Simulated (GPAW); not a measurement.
Input of a GPAW 26.7.0 run:

File run.py:

```python
import numpy as np
from ase import Atoms
from ase.dft.bandgap import bandgap
from ase.io import write
from ase.units import GPa
from gpaw import GPAW, PW, setup_paths
from gpaw.spinorbit import soc_eigenstates

setup_paths.insert(0, '.')

atoms = Atoms(['Ba', 'Fe', 'O', 'O', 'O'],
              cell=[[4.02, 0.0, 0.0],
                    [0.0, 4.02, 0.0],
                    [0.0, 0.0, 4.02]],
              scaled_positions=[[0.0, 0.0, 0.0],
                                [0.5, 0.5, 0.5],
                                [0.5, 0.0, 0.5],
                                [0.0, 0.5, 0.5],
                                [0.5, 0.5, 0.0]],
              pbc=True)
atoms.set_initial_magnetic_moments([0.0, 3.0, 0.0, 0.0, 0.0])

calc = GPAW(mode=PW(800),
            xc='PBEsol',
            kpts={'size': (7, 7, 7), 'gamma': True},
            occupations={'name': 'fermi-dirac', 'width': 0.05},
            nbands=33,
            convergence={'density': 1e-05, 'energy': 1e-05},
            maxiter=150,
            txt='gpaw.txt')
atoms.calc = calc
energy = atoms.get_potential_energy()
forces = atoms.get_forces()
stress = atoms.get_stress()
calc.write('gs.gpw')
write('result.traj', atoms)
print(f'Energy: {energy:.6f} eV')
print('Forces (eV/A):')
print(forces.round(4))
print('Stress (GPa):', (stress / GPa).round(3))
print('Moments:', calc.get_magnetic_moments().round(3))
print('Fermi level:', round(calc.get_fermi_level(), 4), 'eV')
print(f'Gap: {bandgap(calc)[0]:.4f} eV, direct: {bandgap(calc, direct=True)[0]:.4f} eV')

path = atoms.cell.bandpath('GXMGRX,MR', npoints=60, eps=1e-4)
bs_calc = calc.fixed_density(kpts=path, symmetry='off', nbands=49,
                             convergence={'bands': 'CBM+6.0', 'eigenstates': 1e-6}, txt='bands.txt')
bs = bs_calc.band_structure()
bs.write('bs.json')
print(f'Gap on the path: {bandgap(bs_calc)[0]:.4f} eV')

soc = soc_eigenstates(bs_calc, theta=54.7, phi=45)
np.savetxt('soc_bands.dat', soc.eigenvalues(), fmt='%.4f')
mesh = soc_eigenstates('gs.gpw', theta=54.7, phi=45)
np.savetxt('soc_mesh.dat', mesh.eigenvalues(), fmt='%.4f')
print('Fermi level with spin-orbit coupling:', round(mesh.fermi_level, 4), 'eV')
```

Potentials or basis: PAW data sets generated in the run's folder for this functional, pw.

The run is started by

```console
$ gpaw-setup -f PBEsol Ba Fe O
$ OMP_NUM_THREADS=1 python run.py
```

(1) Estimate the band gap along the path.

(2) Predict the site moments.

(3) Predict the net moment.

Answers

(1) none (metal or under the smearing width).

(2) Ba +0.01; Fe +3.13; O +0.13 μB.

(3) 3.86 μB per cell.

Caveat: spin-orbit coupling was added after a scalar SCF, so levels and gaps hold it while energy, forces, pressure and moments don't; this program's spin-orbit splittings come out too wide for heavy elements; a cell with one magnetic atom can't hold antiferromagnetic order, which such compounds often take; semilocal functionals often make such compounds metallic where correlation or magnetic order opens a gap, which also shifts bond lengths.

Time and hardware: the PBEsol band structure behind this (5 atoms in its input) took 5.6 min of wall time on one thread of Intel Xeon Platinum 8259CL (Skylake/Cascade Lake). The host was shared, so the time is rough.
